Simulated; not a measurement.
A first try at a check of PAW against all-electron LAPW of ZnS, space group F-43m, using the program's Python interface.

`zns_paw_lapw.py`
```python
"""PAW against all-electron LAPW for ZnS."""

import dft as az
import numpy as np

params = {
    "xc": "pbesol",
    "kgrid": (6, 6, 6),
    "smearing": "fixed",
}


def count_gap(report):
    # lowest empty less highest filled band, counting bands; zero where they overlap
    return max(report.get("gap_by_band_count_ev") or 0.0, 0.0)


def main() -> None:
    vectors = np.array([
        [0.0, 2.702, 2.702],
        [2.702, 0.0, 2.702],
        [2.702, 2.702, 0.0],
    ])
    crystal = (
        az.Lattice.of(vectors)
        .atom("Zn", [0.25, 0.25, 0.25])
        .atom("S", [0.0, 0.0, 0.0])
    )

    base = (
        crystal.calculation()
        .functional(params["xc"])
        .kpoints(*params["kgrid"])
        .occupations(params["smearing"])
        .stress()
        .forces()
        .band_table()
    )
    variants = {
        "PAW": base.pseudopotentials("paw"),
        "LAPW": base.pseudopotentials("all_electron", lapw=True),
    }
    # totals differ by the cores that each treatment holds, so compare what does not depend on them
    rows = []
    for label, variant in variants.items():
        data = variant.run(threads=1).report
        levels = np.array(data["eigenvalues_ev"][0]) - data.fermi_energy_ev
        print(label, "levels at the first k-point near E_F:", np.round(levels[np.abs(levels) < 5], 3))
        rows.append((label, data["n_electrons"], np.trace(data["stress_gpa"]) / 3, count_gap(data)))
    for row in rows:
        print("; ".join(f"{name} = {round(v, 4) if isinstance(v, float) else v}" for name, v in zip(["treatment", "electrons in bands", "P GPa", "gap by band count eV"], row)))


if __name__ == "__main__":
    main()
```

```console
$ python zns_paw_lapw.py
DeckWarning: basis.ecutwfc = 420 eV, auto-derived from the records' recommended cutoffs: set by Zn (normal level)
Traceback (most recent call last):
  File "zns_paw_lapw.py", line 55, in <module>
    main()
    ~~~~^^
  File "zns_paw_lapw.py", line 47, in main
    levels = np.array(data["eigenvalues_ev"][0]) - data.fermi_energy_ev
                                                   ^^^^^^^^^^^^^^^^^^^^
AttributeError: 'dict' object has no attribute 'fermi_energy_ev'
$ echo $?
1
```
(Warnings from the package without file and line.)

Why does it end like this?

The fault: the report is a dict and is read by key. Mended:

```diff
--- before
+++ after
@@ -46,3 +46,3 @@
         data = variant.run(threads=1).report
-        levels = np.array(data["eigenvalues_ev"][0]) - data.fermi_energy_ev
+        levels = np.array(data["eigenvalues_ev"][0]) - data["fermi_energy_ev"]
         print(label, "levels at the first k-point near E_F:", np.round(levels[np.abs(levels) < 5], 3))
```

The mended script runs so:

```console
$ python zns_paw_lapw.py
DeckWarning: basis.ecutwfc = 420 eV, auto-derived from the records' recommended cutoffs: set by Zn (normal level)
PAW levels at the first k-point near E_F: [-0.    -0.     0.     1.971]
LAPW levels at the first k-point near E_F: [-0.    -0.     0.     1.975]
treatment = PAW; electrons in bands = 18.0; P GPa = -1.9513; gap by band count eV = 1.9711
treatment = LAPW; electrons in bands = 34.0; P GPa = -1.9476; gap by band count eV = 1.9747
```
(Warnings from the package without file and line.)

Semilocal gaps usually lie well under measured ones. Under fixed occupations the level called the Fermi level is the highest filled one on the SCF mesh; off the mesh a filled band can lie a little above it. Of the deposited cell: the entry's cell lengths or inner coordinates differ somewhat from later room-temperature determinations. The structure is a deposited one; some such entries were measured under pressure or heat, so a shift against it needn't be the functional's error alone. Levels are Kohn-Sham eigenvalues on this mesh. Pressure is positive in compression; the treatments may keep other shells as core, so totals and counts of electrons can differ. The whole script took 9.6 s on 1 thread of Arm Neoverse V2, on a shared host, peak memory 0.41 GiB.
